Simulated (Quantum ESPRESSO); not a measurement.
Crystal: BaO.

```
CELL_PARAMETERS angstrom
0.00000 2.75000 2.75000
2.75000 0.00000 2.75000
2.75000 2.75000 0.00000
ATOMIC_POSITIONS crystal
Ba 0.00000 0.00000 0.00000
O 0.50000 0.50000 0.50000
```

Base run:

| Item | Value |
| --- | --- |
| Program | Quantum ESPRESSO 7.5 |
| Functional | PBE |
| Potentials or basis | PseudoDojo 0.4.1 SR PBE standard |
| Cutoff | 1143 eV |
| Density cutoff | 4572 eV |
| k mesh | 10 × 10 × 10 |
| Occupations | fixed |
| Spin | no spin polarisation |

Its results: band gap on the k mesh, mean-field level 1.94 eV, direct.

The run is repeated on the same cell with these changes: functional from PBE to PBEsol; potentials or basis from PseudoDojo 0.4.1 SR PBE standard to PseudoDojo 0.4.1 SR PBEsol standard. What comes out?

Band gap on the k mesh, mean-field level 1.83 eV, direct.

Caveats: this release of the barium file is off; spin-orbit coupling is left out, which moves the levels of the heavy elements.

A k mesh can miss the band edges.

Wall times with 2 atoms in the input: PBEsol single point, 85 s on one thread of Arm Neoverse V2; PBE single point, 95 s on one thread of Arm Neoverse V1. Each time covers all that its run computed. The hosts were shared with other jobs.
